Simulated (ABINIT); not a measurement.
Crystal: RbAu.

```
Au Rb
1.0
     4.09800    0.00000    0.00000
     0.00000    4.09800    0.00000
     0.00000    0.00000    4.09800
Au Rb
1 1
Direct
  0.00000 0.00000 0.00000
  0.50000 0.50000 0.50000
```

Base run:

| Property | Result |
| --- | --- |
| Program | ABINIT 10.8.3 (patched build) |
| Functional | PBEsol |
| Potentials or basis | SPMS NC PBE v1.0 |
| Cutoff | 490 eV |
| k mesh | 4 × 4 × 4 |
| Occupations | fixed |
| Spin | no spin polarisation |

Its results: band gap on the k mesh 0.16 eV, indirect (least direct gap 1.58 eV); pressure -0.6 GPa.

The run is repeated on the same cell with these changes: functional from PBEsol to HSE06. What comes out?

Band gap on the k mesh 0.48 eV, indirect (least direct gap 1.99 eV); pressure 0.9 GPa.

HSE06 gives the wider gap, since exact exchange removes part of the self-interaction.

Caveats: the potentials were made for another functional, which shifts forces and pressure; spin-orbit coupling is left out, which moves the levels of the heavy elements; Libxc's HSE differs a little from that of other programs (some runs).

A k mesh can miss the band edges.

Wall time of the runs with 2 atoms in the input: PBEsol single point, 2.4 s; HSE06 single point, 11 min. They ran on 8 MPI ranks of Arm Neoverse V2. Launch command: `mpirun --bind-to none -np 8 abinit run.abi > log 2>&1`. Each time covers all that its run computed. The hosts were shared, so the times are rough.
